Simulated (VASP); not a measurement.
## Ta2H: equation of state with PBE

Ta2H:

```
CELL_PARAMETERS angstrom
1.72050 -2.37147 0.00000
1.72050 2.37147 0.00000
0.00000 0.00000 4.75857
ATOMIC_POSITIONS crystal
Ta 0.50000 0.00000 0.73543
Ta 0.00000 0.50000 0.26457
H 0.00000 0.00000 0.00000
```

The cell comes from a database or a generator and needn't be the stable form of this composition.

| Item | Value |
| --- | --- |
| Program | VASP 6.6.1 |
| Task | equation of state |
| Functional | PBE |
| Potentials or basis | VASP PAW PBE potentials, release 64 (Ta_pv, H) |
| Cutoff | 520 eV |
| k mesh | 10 × 10 × 6 |
| Occupations | fermi-dirac, width 0.05 eV |
| Spin | no spin polarisation |
| Further INCAR settings | ALGO = Normal; EDIFF = 1e-07; NBANDS = 18 |

```yaml
Equilibrium_volume: 13.10 Å³/atom
Bulk_modulus_at_fixed_shape_and_positions: 204 GPa
Pressure_derivative_of_the_bulk_modulus: 3.9
```

Energy against volume, from the lowest point:
```tsv
volume (Å³/atom)	energy (meV/atom)
12.167	46.70
12.426	23.22
12.685	8.12
12.944	0.62
13.203	0.00
13.461	5.66
13.720	17.02
```

All runs of the series together: 4.2 min on 1 thread of Intel(R) Xeon(R) Platinum 8488C (Sapphire Rapids), with other jobs on the host.

Caveat: the cell was scaled at fixed shape and fractional positions, which overstates the stiffness of a crystal with free parameters, most of all of layers and chains. Spin-orbit coupling is left out, which matters for the levels of Ta.
